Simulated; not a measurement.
# Step by step: FeN, relaxation of cell and atoms

All numbers below come from DFT, r2SCAN, all-electron LAPW, scalar-relativistic.

Command: `dft run input.yaml --threads 1 --pin off --max-ram 3072MiB --backend cpu --events-out ev --progress --plain --runs-dir out` The run took 6.3 min on 1 thread of Arm Neoverse V1, with other jobs on the host.

```yaml
crystal:
  lattice:
    - [0.0, 2.1317459874, 2.1317459874]
    - [2.1317459874, 0.0, 2.1317459874]
    - [2.1317459874, 2.1317459874, 0.0]
  atoms:
    - { symbol: Fe, position: [0.0, 0.0, 0.0], spin: 3.0 }
    - { symbol: "N", position: [0.25, 0.25, 0.25] }
magnetization:
  spin_polarized: true
kpoints:
  mp_grid: { grid: [13, 13, 13] }
scf:
  occupations: { method: fermi_dirac, width: 0.05 }
hamiltonian:
  xc: r2scan
  pseudopotentials: { kind: all_electron, lapw: { basis_error: 0.001 } }
output:
  forces: true
  stress: true
relax:
  f_tol: 0.005
  max_steps: 80
  cell: {}
```

The run is spin-polarised from parallel moments and ends with 0.00 μB in the cell; other orders may lie lower.

The cell comes from COD entry 1535284, which wasn't checked; take it as a given geometry. The listed cell was then made from it by scaling, straining or moving an atom.

Each frame lists the cell vectors (Å), then Cartesian positions (Å); symmetry keeps all forces zero. Free energies count from the first step, -36131.4789 eV.

The walk took 5 evaluations in all; steps that aren't listed are left out.

Step 1: E = 0.0 meV, P = -12.86 GPa

```
cell 0.0000 2.1317 2.1317 2.1317 0.0000 2.1317 2.1317 2.1317 0.0000
Fe    0.0000    0.0000    0.0000
N     1.0659    1.0659    1.0659
```

Step 2:

```
cell 0.0000 2.1135 2.1135 2.1135 0.0000 2.1135 2.1135 2.1135 0.0000
Fe    0.0000    0.0000    0.0000
N     1.0568    1.0568    1.0568
```

**Question.** Give the energy, pressure of step 2.

**Answer.** E = -29.9 meV, P = -6.43 GPa
```
Fe    0.0000    0.0000    0.0000
N     1.0568    1.0568    1.0568
```

**Question.** How does the relaxation end?

**Answer.** It converges, with a = 4.195 Å, b = 4.195 Å, c = 4.195 Å, α = 90.00°, β = 90.00°, γ = 90.00° (conventional cell, space group F-43m). The last solve (on a basis chosen afresh for the final cell, so its energy is not quite comparable) gives E = -38.8 meV, P = -0.02 GPa:
```
cell 0.0000 2.0973 2.0973 2.0973 0.0000 2.0973 2.0973 2.0973 0.0000
Fe    0.0000    0.0000    0.0000
N     1.0487    1.0487    1.0487
```
